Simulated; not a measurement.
## Debugging a calculation of TiRh

The input below was meant for crystalline TiRh, with PBE, plane waves and PAW.

```yaml
crystal:
  lattice:
    - [3.115202, 0.0, 0.0]
    - [0.0, 3.115202, 0.0]
    - [0.0, 0.0, 3.115202]
  atoms:
    - { symbol: Ti, position: [0.5, 0.5, 0.5] }
    - { symbol: Rh, position: [0.0, 0.0, 0.0] }
basis:
  ecutwfc: 420
kpoints:
  mp_grid: { grid: [14, 14, 14] }
hamiltonian:
  xc: pbe
scf:
  occupations: { method: gaussian, width: 0.1 }
  n_extra_bands: 0
output:
  forces: true
  stress: true
  eigenvalues: true
```

Output, shortened:

```text
Error: inconsistent input (scf.n_extra_bands, scf.occupations.method): n_bands = 15 leaves no empty band above the 15 bands per channel that the deck's 29 electrons occupy, and the occupations search for the Fermi level (a smearing at a finite width, or tetrahedra): a level found among occupied bands alone can fill a metal as an insulator …
```

Problem. What is wrong, and how is it cured?

Solution. The fault is no empty bands beside a smearing. A smearing spreads electrons over states above the Fermi level, and these must be among the bands solved. The cure is more bands.

Fix:

```diff
 scf:
-  n_extra_bands: 0
```

Result of the mended run: a pressure of -1.00 GPa, no gap.